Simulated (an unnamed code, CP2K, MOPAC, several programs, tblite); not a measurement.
Energy against volume for Na₃PS₄ (I-43m) from a database structure, at fixed shape and fractional coordinates, computed by several methods (PBE and r2SCAN, where shown, with plane waves in the unnamed code); the cell shown is that of r2SCAN. With free coordinates or axes held, a curve is too stiff, and on another method's shape its minimum isn't the method's own volume. The symmetry is I-43m (No. 217, cubic); conventional cell a = 6.972 Å, 21.18 Å³ an atom. Around Na lie 4 S at 2.85 Å; around P lie 4 S at 2.06 Å; around S lie 1 P at 2.06 Å and 3 Na at 2.85 Å. The values are computed, spin-unpolarised, and not measurements. Energies count from each curve's lowest point; fits are third-order Birch-Murnaghan.

```
Na P S
1.0
    -3.48617    3.48617    3.48617
     3.48617   -3.48617    3.48617
     3.48617    3.48617   -3.48617
Na P S
3 1 4
Direct
  0.00000 0.50000 0.50000
  0.50000 0.50000 0.00000
  0.50000 0.00000 0.50000
  0.00000 0.00000 0.00000
  0.34124 0.00000 0.00000
  0.65876 0.65876 0.65876
  0.00000 0.00000 0.34124
  0.00000 0.34124 0.00000
```

PM7 (MOPAC), on the shape of the cell shown, as a cluster of 128 atoms at the zone centre:

| V (Å³/atom) | E (meV/atom) |
| --- | --- |
| 18.642 | 0.00 |
| 19.913 | 99.56 |
| 21.184 | 222.93 |
| 22.455 | 359.60 |
| 23.727 | 503.59 |

The lowest point is an end point, so the minimum isn't bracketed.

**Question.** PBE, on the shape of its own relaxed cell, gives
```csv
V (Å³/atom),E (meV/atom)
20.591,13.65
21.248,3.28
21.905,0.00
22.563,2.74
23.220,10.59
```
What equilibrium volume and bulk modulus follow?

**Answer.** V₀ = 21.92 Å³ an atom and B₀ = 49 GPa.

GFN2-xTB (tblite), on the shape of the cell shown, as a cluster of 128 atoms at the zone centre:
```tsv
V (Å³/atom)	E (meV/atom)
18.642	42.02
19.913	7.48
21.184	0.00
22.455	9.14
23.727	26.81
```
The fit gives a pressure derivative B′ of 8.0, outside the usual 2 to 7: a trait of the method or a rough curve, so no modulus is quoted.

**Question.** r2SCAN, on the shape of its own relaxed cell, gives
```csv
V (Å³/atom),E (meV/atom)
19.913,14.60
20.549,3.47
21.184,0.00
21.820,3.02
22.455,11.58
```
What equilibrium volume and bulk modulus follow?

**Answer.** V₀ = 21.19 Å³ an atom and B₀ = 54 GPa.

PBE/SZV (CP2K), on the shape of the cell shown:

| V (Å³/atom) | E (meV/atom) |
| --- | --- |
| 18.642 | 304.67 |
| 19.913 | 170.19 |
| 21.184 | 83.57 |
| 22.455 | 28.88 |
| 23.727 | 0.00 |

The lowest point is an end point, so the minimum isn't bracketed.

Wall time of the runs, where recorded: PBE single point in the unnamed code (5 runs, 8 atoms), 2.2 to 2.4 s each on 2 threads; r2SCAN single point in the unnamed code (5 runs, 8 atoms), 5.2 to 5.5 s each on 2 threads. They ran on Arm Neoverse V1. The hosts were shared, and the unnamed code was a development build.
